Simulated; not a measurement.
**K2ZrO3: gradients before and after relaxing the atoms**

Start: a structure deposited in the COD, atoms as given.

```cif
data_K2ZrO3
_symmetry_space_group_name_H-M 'Pnma'
_symmetry_Int_Tables_number 62
_cell_length_a 5.9300
_cell_length_b 10.4800
_cell_length_c 7.0300
_cell_angle_alpha 90.000
_cell_angle_beta 90.000
_cell_angle_gamma 90.000
loop_
_atom_site_label
_atom_site_type_symbol
_atom_site_symmetry_multiplicity
_atom_site_Wyckoff_symbol
_atom_site_fract_x
_atom_site_fract_y
_atom_site_fract_z
K K 8 d 0.2640 0.5857 0.1143
Zr Zr 4 c 0.2730 0.2500 0.1598
O13 O 4 c 0.1750 0.7500 0.3900
O17 O 8 d 0.0150 0.1210 0.2340
```

One atom of each set is listed.

All values are calculated (DFT, PBE, plane waves and PAW, scalar-relativistic, 420 eV cutoff, Γ-centred 4×3×4 k-points, Fermi–Dirac smearing 0.02 eV), not measured.

The largest force at the start is 0.30 eV/Å. Relaxing the ions at fixed cell moves them by 0.083 Å at most (atom 15, O) and 0.040 Å rms. End positions:

K (0.2652, 0.5858, 0.1138)
Zr (0.2790, 0.2500, 0.1596)
O13 (0.1613, 0.7500, 0.3923)
O17 (0.0171, 0.1212, 0.2306)

```tsv
site	moved (Å)	first shell before	first shell after	V_zz before (10²¹ V/m²)	η before
K	0.008	6 O at 2.65–3.00 Å	6 O at 2.68–3.01 Å	1.39	0.33
Zr	0.036	5 O at 1.92–2.11 Å	5 O at 1.91–2.12 Å	7.14	0.93
O13	0.083	1 Zr at 1.92 Å	1 Zr at 1.91 Å	-1.83	0.31
O17	0.027	2 Zr at 2.11 Å, angle 100°	2 Zr at 2.10–2.12 Å, angle 100°	0.72	0.16
```

(1) How do the gradients change?

Answers

(1) 

| site | V_zz after | η after | change of V_zz |
| --- | --- | --- | --- |
| K | 1.43 | 0.35 | +0.04 |
| Zr | -6.98 | 0.98 | – |
| O13 | -1.82 | 0.40 | +0.01 |
| O17 | 0.69 | 0.20 | -0.03 |

The largest change of V_zz along a kept axis is on K, from 1.39 to 1.43. In per cent, |V_zz| changes by +3 on K, -4 to -1 on O (all sites that start above 0.5, bar those whose gradient vanishes or changes sign or whose main axis turns by over 40°). On O17 V_xx and V_yy change places (or their axes turn by over 50°), so the two values of η hide a larger change. On Zr the largest principal value lies along another axis in the second run, so the two V_zz can't be compared directly.

Without spin–orbit coupling (the program notes it for Zr) the gradients can shift by some per cent, and by up to a factor of two, as the program warns.

Of two timed runs behind this (inputs of 24 atoms), the shorter took 3.1 min of wall time and the longer 9.7 min, on one thread of Arm Neoverse N1. Launch command: `dft run input.yaml --threads 1 --pin off --max-ram 3072MiB --backend cpu --events-out ev --progress --plain --runs-dir out`. The hosts were shared, and the program was a development build.
